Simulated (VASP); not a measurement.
# LiHF$_{2}$ in VASP 6.6.1, single-point calculation

INCAR

```
LWAVE = .FALSE.
NELM = 60
SIGMA = 0.02
PREC = Medium
GGA = PE
ISMEAR = -1
ISIF = 2
ENCUT = 520
IBRION = -1
NSW = 0
NBANDS = 17
EDIFF = 1E-7
LCHARG = .FALSE.
LASPH = .TRUE.
LREAL = .FALSE.
```

KPOINTS

```
KPOINTS created by Atomic Simulation Environment
0
Gamma
10 10 10
0 0 0
```

POSCAR

```
Li H  F
 1.0000000000000000
     1.4677011469565828    0.8473776522687682    4.3644586948175181
    -1.4677011469565828    0.8473776522687682    4.3644586948175181
    -0.0000000000000000   -1.6947553045871482    4.3644586948078867
 Li  H   F
   1   1   2
Cartesian
  0.0000000000000000 -0.0000000000000000  0.0000000000000000
  0.0000000000000001 -0.0000000000248060  6.5466880422214597
 -0.0000000000000000 -0.0000000000205096  5.4127922681767231
  0.0000000000000001 -0.0000000000291023  7.6805838162661981
```

The recommended PBE PAW datasets give the neutral cell 18 valence electrons.

Command

```
mpirun -np 1 vasp_std
```

Q: Predict the outcome of this run.

A: It converged. Results: gap between bands v and c on the k mesh 8.44 eV; least direct gap on the k mesh 8.64 eV; pressure 4.6 GPa; largest force 0.18 eV/Å. Band v is the last that the valence electrons fill when counted band by band, and c is the next.

OSZICAR

```
N       E                     dE             d eps       ncg     rms          rms(c)
DAV:   1     0.815238075456E+02    0.81524E+02   -0.95433E+03  3952   0.105E+03
DAV:   2    -0.156416207338E+02   -0.97165E+02   -0.94488E+02  5107   0.252E+02
DAV:   3    -0.192559601639E+02   -0.36143E+01   -0.35970E+01  4855   0.442E+01
DAV:   4    -0.193446650846E+02   -0.88705E-01   -0.88638E-01  4648   0.743E+00
DAV:   5    -0.193470609320E+02   -0.23958E-02   -0.23957E-02  4626   0.102E+00    0.653E+00
DAV:   6    -0.182121701317E+02    0.11349E+01   -0.22981E+00  4094   0.136E+01    0.206E+00
DAV:   7    -0.181861666515E+02    0.26003E-01   -0.10172E-01  5020   0.277E+00    0.131E+00
DAV:   8    -0.181876874069E+02   -0.15208E-02   -0.42654E-02  4624   0.213E+00    0.163E-01
DAV:   9    -0.181888163212E+02   -0.11289E-02   -0.46659E-03  4500   0.565E-01    0.824E-02
DAV:  10    -0.181891820922E+02   -0.36577E-03   -0.29246E-04  4128   0.179E-01    0.239E-02
DAV:  11    -0.181892382414E+02   -0.56149E-04   -0.78523E-05  4301   0.729E-02    0.156E-02
DAV:  12    -0.181892465236E+02   -0.82822E-05   -0.15697E-05  4131   0.320E-02    0.493E-03
DAV:  13    -0.181892464051E+02    0.11850E-06   -0.84603E-07  5345   0.897E-03    0.118E-03
DAV:  14    -0.181892465198E+02   -0.11462E-06   -0.10831E-07  3790   0.306E-03    0.231E-04
DAV:  15    -0.181892465208E+02   -0.10341E-08   -0.53848E-09  2130   0.711E-04
   1 F= -.18189247E+02 E0= -.18189247E+02  d E =-.105762E-14
```

On sound settings PBE gives a gap of 8.44 eV on its mesh and a pressure of 4.6 GPa for the intended cell.

Cost: the VASP run behind this (4 atoms in its input) took 62 s of wall time on one MPI rank of Intel Xeon Platinum 8488C. The host was shared, so the time is rough.
